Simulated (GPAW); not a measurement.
# BP (F-43m) in GPAW: a series of runs

The runs below take BP through band structure, equation of state, G0W0 quasiparticle levels, with LDA, SCAN, TPSS, PBE.

All numbers are computed with GPAW 26.7.0; they aren't measurements. Logs are shortened: lines on timing, memory, paths and dates and some standing lists are left out, and cuts for length are marked. The log counts tension as positive stress, the text compression.

**Experimental background.**

From “Equation of state of single-crystal cubic boron phosphide”, 2014, arxiv:1407.1677, for a bulk crystal of BP at 300 K: bulk modulus 179 ± 1 GPa.

How close the calculation comes is told below.

## Step 1: The crystal as given

It takes space group F-43m (No. 216, cubic). The conventional cell has a = 4.538 Å, b = 4.538 Å, c = 4.538 Å, α = 90.00°, β = 90.00°, γ = 90.00°. P (site symmetry -43m) has 4 B at 1.97 Å as nearest neighbours. B (site symmetry -43m) has 4 P at 1.97 Å as nearest neighbours.

## Step 2: Band structure, LDA

run.py

```python
from ase.dft.bandgap import bandgap
from ase.io import read, write
from ase.units import GPa
from gpaw import GPAW, PW

atoms = read('BP.xyz')

calc = GPAW(mode=PW(1600),
            xc='LDA',
            kpts={'size': (10, 10, 10), 'gamma': True},
            occupations={'name': 'fermi-dirac', 'width': 0.05},
            setups='hgh',
            nbands=-7,
            convergence={'density': 1e-05, 'energy': 1e-05},
            maxiter=150,
            txt='gpaw.txt')
atoms.calc = calc
energy = atoms.get_potential_energy()
forces = atoms.get_forces()
stress = atoms.get_stress()
calc.write('gs.gpw')
write('result.traj', atoms)
print(f'Energy: {energy:.6f} eV')
print('Forces (eV/A):')
print(forces.round(4))
print('Stress (GPa):', (stress / GPa).round(3))
print('Fermi level:', round(calc.get_fermi_level(), 4), 'eV')
print(f'Gap: {bandgap(calc)[0]:.4f} eV, direct: {bandgap(calc, direct=True)[0]:.4f} eV')

path = atoms.cell.bandpath('GXWKGLUWLK,UX', npoints=60, eps=1e-4)
bs_calc = calc.fixed_density(kpts=path, symmetry='off', nbands=-15,
                             convergence={'bands': 'CBM+6.0', 'eigenstates': 1e-6}, txt='bands.txt')
bs = bs_calc.band_structure()
bs.write('bs.json')
print(f'Gap on the path: {bandgap(bs_calc)[0]:.4f} eV')
```

BP.xyz

```xyz
2
Lattice="0.0000000000 2.2690000000 2.2690000000 2.2690000000 0.0000000000 2.2690000000 2.2690000000 2.2690000000 0.0000000000" Properties=species:S:1:pos:R:3 pbc="T T T"
P      3.4035000000      3.4035000000      3.4035000000
B      0.0000000000      0.0000000000      0.0000000000
```

Potentials or basis: HGH pseudopotentials, pw.

Launch:

```sh
OMP_NUM_THREADS=1 python run.py
```

gpaw.txt:

```text
__  _  _
 | _ |_)|_||  |
 |__||  | ||/\| - 26.7.0

Input parameters:
  mode=PW(ecut=1600.0),
  convergence={'density': 1e-05, 'energy': 1e-05},
  kpts=MonkhorstPack(size=(10, 10, 10), gamma=True),
  maxiter=150,
  nbands=-7,
  occupations=Occupations(name='fermi-dirac', width=0.05),
  setups={'default': 'hgh'},
  xc=XC(name='LDA')

Diagonalizing LCAO Hamiltonian
Converting LCAO to pw mode

                  P

       B

Atoms  # Å, Bohr magnetons
|   | symbol |        x |        y |        z |    initial magnetic moments |
|---|--------|----------|----------|----------|-----------------------------|
| 0 |      P | 3.403500 | 3.403500 | 3.403500 | ( 0.0000,  0.0000,  0.0000) |
| 1 |      B | 0.000000 | 0.000000 | 0.000000 | ( 0.0000,  0.0000,  0.0000) |

Unit cell  # Å
| periodic |        x |        y |        z |  lengths |    angles |
|----------|----------|----------|----------|----------|-----------|
|      yes | 0.000000 | 2.269000 | 2.269000 | 3.208851 | 60.000000 |
|      yes | 2.269000 | 0.000000 | 2.269000 | 3.208851 | 60.000000 |
|      yes | 2.269000 | 2.269000 | 0.000000 | 3.208851 | 60.000000 |

Number of symmetries: 24
Symmetry operations  # r_c * U_cc + t_c -> r_c
|    | kind |            matrix            |
|----|------|------------------------------|
|  0 |  E   |  1, 0, 0,  0, 1, 0,  0, 0, 1 |
|  1 |  σ   |  1, 0, 0,  0, 0, 1,  0, 1, 0 |
|  2 |  σ   |  1, 0,-1,  0, 1,-1,  0, 0,-1 |
|  3 |  C3  |  1, 0,-1,  0, 0,-1,  0, 1,-1 |
|  4 |  C3  |  1,-1, 0,  0,-1, 1,  0,-1, 0 |
|  5 |  σ   |  1,-1, 0,  0,-1, 0,  0,-1, 1 |
|  6 |  σ   |  0, 1, 0,  1, 0, 0,  0, 0, 1 |
|  7 |  C3  |  0, 1, 0,  0, 0, 1,  1, 0, 0 |
|  8 |  C2  |  0, 1,-1,  1, 0,-1,  0, 0,-1 |
|  9 |  S4  |  0, 1,-1,  0, 0,-1,  1, 0,-1 |
| 10 |  C3  |  0, 0, 1,  1, 0, 0,  0, 1, 0 |
| 11 |  σ   |  0, 0, 1,  0, 1, 0,  1, 0, 0 |
| 12 |  S4  |  0, 0,-1,  1, 0,-1,  0, 1,-1 |
| 13 |  C3  |  0, 0,-1,  0, 1,-1,  1, 0,-1 |
| 14 |  S4  |  0,-1, 1,  1,-1, 0,  0,-1, 0 |
| 15 |  C2  |  0,-1, 1,  0,-1, 0,  1,-1, 0 |
| 16 |  C3  |  0,-1, 0,  1,-1, 0,  0,-1, 1 |
| 17 |  S4  |  0,-1, 0,  0,-1, 1,  1,-1, 0 |
| 18 |  S4  | -1, 1, 0, -1, 0, 1, -1, 0, 0 |
| 19 |  C3  | -1, 1, 0, -1, 0, 0, -1, 0, 1 |
| 20 |  C3  | -1, 0, 1, -1, 1, 0, -1, 0, 0 |
| 21 |  S4  | -1, 0, 1, -1, 0, 0, -1, 1, 0 |
| 22 |  σ   | -1, 0, 0, -1, 1, 0, -1, 0, 1 |
| 23 |  C2  | -1, 0, 0, -1, 0, 1, -1, 1, 0 |

BZ-sampling:
  Number of BZ points: 1000
  Number of IBZ points: 47

  Monkhorst-Pack size: [10, 10, 10]
  Monkhorst-Pack shift: [0.05, 0.05, 0.05]

K-points  # in reciprocal-cell coordinates
|     |                                coordinates |     weight |
|-----|--------------------------------------------|------------|
|   0 | (  0.00000000,   0.00000000,   0.00000000) | 0.00100000 |
|   1 | (  0.10000000,   0.10000000,   0.00000000) | 0.00600000 |
|   2 | (  0.10000000,   0.10000000,   0.10000000) | 0.00800000 |
|   3 | (  0.20000000,   0.10000000,   0.10000000) | 0.01200000 |
|   4 | (  0.20000000,   0.20000000,   0.00000000) | 0.00600000 |
|   5 | (  0.20000000,   0.20000000,   0.10000000) | 0.02400000 |
|   6 | (  0.20000000,   0.20000000,   0.20000000) | 0.00800000 |
|   7 | (  0.30000000,   0.20000000,   0.10000000) | 0.02400000 |
|   8 | (  0.30000000,   0.20000000,   0.20000000) | 0.02400000 |
|   9 | (  0.30000000,   0.30000000,   0.00000000) | 0.00600000 |
| ... |                                            |            |
|  46 | (  0.50000000,   0.50000000,   0.50000000) | 0.00400000 |

Plane wave coefficients: 3479
Cutoff: 1600.0 eV

Spin-components: 1 (collinear spins)
Bands:           11
Projectors:      6
Spin-degeneracy: 2
Datatype:        complex128

Parallelization:
  kpt:    1
  domain: 1
  band:   1

Density:
  Valence electrons: 8.0
  Components: 1
  Grid points: [30 30 30]
  Charge: 0.0  # |e|

Potential:
  Grid points: [30 30 30]

species:
  HGH setup for P
      Valence Z=5, rloc=0.43000
      Local part coeffs: -6.65422
      Projectors:
          l=0, rc=0.38980
          l=1, rc=0.44080
      Diagonal coefficients of nonlocal parts:
          l=0:  6.84214,  3.85669
          l=1:  3.28261,  0.00000

    LCAO basis set for P:
      Name: atompaw.sz
      This basis set was not loaded from a file
      Number of radial functions: 2
      Number of spherical harmonics: 4
        l=0, rc=8.9500 Bohr: 1s e=-0.514 f=2.000
        l=1, rc=8.9500 Bohr: 1p e=-0.204 f=3.000
      Number of RI-basis functions 0

  HGH setup for B
      Valence Z=3, rloc=0.43393
      Local part coeffs: -5.57864, 0.80425
      Projectors:
          l=0, rc=0.37384
          l=1, rc=0.36039
      Diagonal coefficients of nonlocal parts:
          l=0:  6.23393
          l=1:  0.00000

    LCAO basis set for B:
      Name: atompaw.sz
      This basis set was not loaded from a file
      Number of radial functions: 2
      Number of spherical harmonics: 4
        l=0, rc=8.9500 Bohr: 1s e=-0.344 f=2.000
        l=1, rc=8.9500 Bohr: 1p e=-0.135 f=1.000
      Number of RI-basis functions 0

Reference energy: 0.000000  # eV

eigensolver:
  PPCG
  Converge bands: occupied
  niter=2

density mixing:
  MSR1-Mixer
  Pratt-step length: 0.05
  Maximum mixing coefficient: 0.75
  Old densities: 10
  SVD Regularization: 0.005
  Good broyden scale: 1.0
  Trust region scale: 1.0
  Backstep threshold: 4.0
  History deletion threshold: 6.0
  Fourier metric: weight=20.0, sigma=0.015

occupation numbers:
  Fermi-Dirac:
    width: 0.0500  # eV

poisson solver:
  ecut: 12800.0  # eV

xc functional:
  name: None

convergence criteria:
- Maximum integral of absolute [dens]ity change: 1e-05 electrons / valence electron
- Maximum [total energy] change in last 3 cyles: 1e-05 eV / valence electron
- Maximum integral of absolute [eigenst]ate change: 4e-08 eV^2 / valence electron
maximum number of iterations: 150

SCF iterations
|iter     | |      energy | eigst |  dens |
|---------|-|-------------|-------|-------|
|iter:   1| | -259.671821 | +0.46 |       |
|iter:   2| | -259.560318 | -1.11 | -0.69 |
|iter:   3| | -258.930939 | -1.16 | -0.72 |
|iter:   4| | -258.915769 | -2.74 | -1.40 |
|iter:   5| | -258.914579 | -3.91 | -1.87 |
|iter:   6| | -258.914540 | -5.05 | -2.51 |
|iter:   7| | -258.914540c| -6.78 | -3.71 |
|iter:   8| | -258.914540c| -8.24c| -4.20 |
|iter:   9| | -258.914540c| -9.04c| -5.49c|

Converged in 9 steps
Energy contributions relative to reference atoms: (reference = 0.000000)

Energy contributions:
  Kinetic:         172.004887
  Coulomb:        -334.404411
  Zero:            -20.135057
  External:          0.000000
  Xc:              -76.379958
  Entropy:          -0.000000
  Spinorbit:         0.000000
  ----------------------------
  Free energy:    -258.914540
  Extrapolated:   -258.914540

dipole moment: (-3.218992, -3.218992, -3.218992)  # |e|*Ang

Fermi level: 7.973
Eigenvalues  # (at kpt = [0.000, 0.000, 0.000])
| band index |      eig [eV] | occ [0-2] |
|------------|---------------|-----------|
|          0 |        -7.999 |     2.000 |
|          1 |         7.388 |     2.000 |
|          2 |         7.388 |     2.000 |
|          3 |         7.388 |     2.000 |
|          4 |        10.782 |     0.000 |
|          5 |        10.782 |     0.000 |
|          6 |        10.782 |     0.000 |
|          7 |        14.652 |     0.000 |
|          8 |        18.618 |     0.000 |
|          9 |        19.473 |     0.000 |
|         10 |        19.473 |     0.000 |

Gap: 1.205 eV
Transition (v -> c):
  (s=0, k=0, n=3, [0.00, 0.00, 0.00]) -> (s=0, k=24, n=4, [0.40, 0.40, 0.00])
Direct/indirect transitions are different
Direct gap: 3.394 eV
Transition at: (s=0, k=0, n=3, [0.00, 0.00, 0.00])

Forces  # eV/Ang
|        x |       y |        z |
|----------|---------|----------|
|  0.00000 | 0.00000 | -0.00000 |  # P    0
| -0.00000 | 0.00000 |  0.00000 |  # B    1

Stress tensor  # eV/Ang^3
|         x |         y |         z |
|-----------|-----------|-----------|
|  0.041246 |  0.000000 | -0.000000 |
|  0.000000 |  0.041246 | -0.000000 |
| -0.000000 | -0.000000 |  0.041246 |

# Writing to gs.gpw (mode='')
```

It took 45 s on 1 thread of Intel Xeon Platinum 8375C at 2.90GHz (Ice Lake), shared host; peak memory 0.33 GiB.

Results:

- Free energy: -258.9145 eV
- Pressure: -6.6 GPa
- Band gap on the k mesh: 1.20 eV, indirect (least direct gap 3.39 eV)
- Band gap along the path: 1.22 eV, indirect (least direct gap 3.39 eV)

Levels at the corners of the path, in eV from the valence-band top:
| point | band 1 | band 2 | band 3 | band 4 | band 5 | band 6 | band 7 | band 8 |
| --- | --- | --- | --- | --- | --- | --- | --- | --- |
| Γ | -15.39 | 0.00 | 0.00 | 0.00 | 3.39 | 3.39 | 3.39 | 7.26 |
| X | -10.56 | -8.47 | -4.09 | -4.09 | 1.33 | 1.56 | 11.92 | 11.92 |
| W | -10.28 | -7.92 | -5.67 | -5.47 | 5.24 | 6.67 | 7.12 | 7.44 |
| K | -10.55 | -8.05 | -6.22 | -3.48 | 2.10 | 5.91 | 9.62 | 10.49 |
| Γ | -15.39 | 0.00 | 0.00 | 0.00 | 3.39 | 3.39 | 3.39 | 7.26 |
| L | -12.06 | -8.99 | -1.74 | -1.74 | 3.75 | 4.69 | 4.69 | 9.94 |
| U | -10.55 | -8.05 | -6.22 | -3.48 | 2.10 | 5.91 | 9.62 | 10.49 |
| W | -10.28 | -7.92 | -5.67 | -5.47 | 5.24 | 6.67 | 7.12 | 7.44 |
| L | -12.06 | -8.99 | -1.74 | -1.74 | 3.75 | 4.69 | 4.69 | 9.94 |
| K | -10.55 | -8.05 | -6.22 | -3.48 | 2.10 | 5.91 | 9.62 | 10.49 |
| U | -10.55 | -8.05 | -6.22 | -3.48 | 2.10 | 5.91 | 9.62 | 10.49 |
| X | -10.56 | -8.47 | -4.09 | -4.09 | 1.33 | 1.56 | 11.92 | 11.92 |

Caveat: HGH potentials are hard and often keep d shells in the core, so these values are rough. LDA gaps usually lie below the measured ones, often by a third to a half.

## Step 3: Equation of state, LDA

run.py

```python
from ase.eos import EquationOfState
from ase.io import Trajectory, read
from ase.units import GPa
from gpaw import GPAW, PW, setup_paths

setup_paths.insert(0, '.')

atoms = read('POSCAR')

traj = Trajectory('eos.traj', 'w')
volumes, energies = [], []
for x in [0.94, 0.96, 0.98, 1.0, 1.02, 1.04, 1.06]:
    a = atoms.copy()
    a.set_cell(atoms.cell * x**(1 / 3), scale_atoms=True)
    calc = GPAW(mode=PW(800),
                xc='LDA',
                kpts={'size': (10, 10, 10), 'gamma': True},
                occupations={'name': 'fermi-dirac', 'width': 0.05},
                nbands=11,
                convergence={'density': 1e-05, 'energy': 1e-05},
                maxiter=150,
                txt=f'eos-{x:.2f}.txt')
    a.calc = calc
    energies.append(a.get_potential_energy(force_consistent=True))
    volumes.append(a.get_volume())
    p = -a.get_stress()[:3].mean() / GPa
    calc.write(f'eos-{x:.2f}.gpw')
    traj.write(a)
    print(f'{x:.2f} {volumes[-1]:10.4f} A^3 {energies[-1]:14.6f} eV {p:9.3f} GPa', flush=True)

v0, e0, B = EquationOfState(volumes, energies, eos='birchmurnaghan').fit()
print(f'V0 = {v0:.4f} A^3, E0 = {e0:.6f} eV, B0 = {B / GPa:.2f} GPa')
```

POSCAR

```
BP
1.0
    0.0000000000      2.2690000000      2.2690000000
    2.2690000000      0.0000000000      2.2690000000
    2.2690000000      2.2690000000      0.0000000000
P B
1 1
Direct
    0.7500000000      0.7500000000      0.7500000000
    0.0000000000      0.0000000000      0.0000000000
```

Potentials or basis: PAW data sets generated in the run's folder for this functional, pw.

Launch:

```sh
gpaw-setup -f LDA B P
OMP_NUM_THREADS=1 python run.py
```

Wall time 66 s (1 thread of Intel Xeon Platinum 8375C at 2.90GHz (Ice Lake), shared host); peak memory 0.23 GiB.

It converged, with:

| Quantity | Value |
| --- | --- |
| Equilibrium volume | 11.34 Å³/atom |
| Bulk modulus | 176 GPa |
| Pressure derivative of the bulk modulus | 3.8 |

Energy against volume, from the lowest point:
```
volume (Å³/atom)  energy (meV/atom)
          10.981               6.24
          11.214               0.33
          11.448               0.00
          11.682               4.75
          11.915              14.07
          12.149              27.57
          12.383              44.82
```

LDA usually gives volumes a few per cent too small.

## Step 4: Equation of state, SCAN

run.py: that of step 3 with these lines changed.

```diff
@@ -3,7 +3,5 @@
 from ase.units import GPa
-from gpaw import GPAW, PW, setup_paths
+from gpaw import GPAW, PW
 
-setup_paths.insert(0, '.')
-
-atoms = read('POSCAR')
+atoms = read('BP.xyz')
 
@@ -15,3 +13,3 @@
     calc = GPAW(mode=PW(800),
-                xc='LDA',
+                xc='MGGA_X_SCAN+MGGA_C_SCAN',
                 kpts={'size': (10, 10, 10), 'gamma': True},
```

BP.xyz is that of step 2.

Potentials or basis: GPAW PAW data sets (gpaw-data 1.2.1), pw.

Launch:

```sh
OMP_NUM_THREADS=1 python run.py
```

It took 4.4 min on 1 thread of Intel Xeon Platinum 8375C at 2.90GHz (Ice Lake), shared host; peak memory 0.47 GiB.

Results (log left out):

```yaml
Equilibrium_volume: "11.61 Å³/atom (rough: see the caveat)"
Bulk_modulus: 176 GPa (rough)
```

Energy against volume, from the lowest point:
```tsv
volume (Å³/atom)	energy (meV/atom)
10.981	20.25
11.214	7.73
11.448	1.13
11.682	0.00
11.915	4.24
12.149	12.68
12.383	25.30
```

Caveat: the PAW data sets were made with another functional, which shifts forces and pressure a little.

## Step 5: Band structure, TPSS

run.py

```python
from ase.dft.bandgap import bandgap
from ase.io import read, write
from ase.units import GPa
from gpaw import GPAW, PW

atoms = read('BP.xyz')

calc = GPAW(mode=PW(800),
            xc='MGGA_X_TPSS+MGGA_C_TPSS',
            kpts={'size': (10, 10, 10), 'gamma': True},
            occupations={'name': 'fermi-dirac', 'width': 0.05},
            nbands=11,
            convergence={'density': 1e-05, 'energy': 1e-05},
            eigensolver='davidson',
            maxiter=150,
            txt='gpaw.txt')
atoms.calc = calc
energy = atoms.get_potential_energy()
forces = atoms.get_forces()
stress = atoms.get_stress()
calc.write('gs.gpw')
write('result.traj', atoms)
print(f'Energy: {energy:.6f} eV')
print('Forces (eV/A):')
print(forces.round(4))
print('Stress (GPa):', (stress / GPa).round(3))
print('Fermi level:', round(calc.get_fermi_level(), 4), 'eV')
print(f'Gap: {bandgap(calc)[0]:.4f} eV, direct: {bandgap(calc, direct=True)[0]:.4f} eV')

path = atoms.cell.bandpath('GXWKGLUWLK,UX', npoints=80, eps=1e-4)
bs_calc = calc.fixed_density(kpts=path, symmetry='off', nbands=19,
                             convergence={'bands': 'CBM+6.0', 'eigenstates': 1e-6}, txt='bands.txt')
bs = bs_calc.band_structure()
bs.write('bs.json')
print(f'Gap on the path: {bandgap(bs_calc)[0]:.4f} eV')
```

BP.xyz is that of step 4.

Launch:

```sh
OMP_NUM_THREADS=1 python run.py
```

Wall time 83 s (1 thread of Intel Xeon Platinum 8375C at 2.90GHz (Ice Lake), shared host); peak memory 0.26 GiB.

The run converged. Its results:

```yaml
Free_energy: -18.7128 eV
Pressure: 1.1 GPa
Band_gap_on_the_k_mesh: 1.29 eV, indirect (least direct gap 3.58 eV)
Band_gap_along_the_path: 1.29 eV, indirect (least direct gap 3.58 eV)
```

Levels at the corners of the path, in eV from the valence-band top:
```
point  band 2  band 3  band 4  band 5  band 6  band 7
    Γ    0.00    0.00    0.00    3.58    3.58    3.58
    X   -8.76   -4.16   -4.16    1.37    1.72   12.46
    W   -8.23   -5.75   -5.54    5.43    6.83    7.56
    K   -8.33   -6.31   -3.54    2.21    6.13   10.04
    Γ    0.00    0.00    0.00    3.58    3.58    3.58
    L   -9.19   -1.77   -1.77    3.91    4.90    4.90
    U   -8.33   -6.31   -3.54    2.21    6.13   10.04
    W   -8.23   -5.75   -5.54    5.43    6.83    7.56
    L   -9.19   -1.77   -1.77    3.91    4.90    4.90
    K   -8.33   -6.31   -3.54    2.21    6.13   10.04
    U   -8.33   -6.31   -3.54    2.21    6.13   10.04
    X   -8.76   -4.16   -4.16    1.37    1.72   12.46
```

Caveat: the PAW data sets were made with another functional, which shifts forces and pressure a little. TPSS opens gaps a little over a GGA but as a rule still falls short of measured ones.

(Continued in part 2 of 2.)
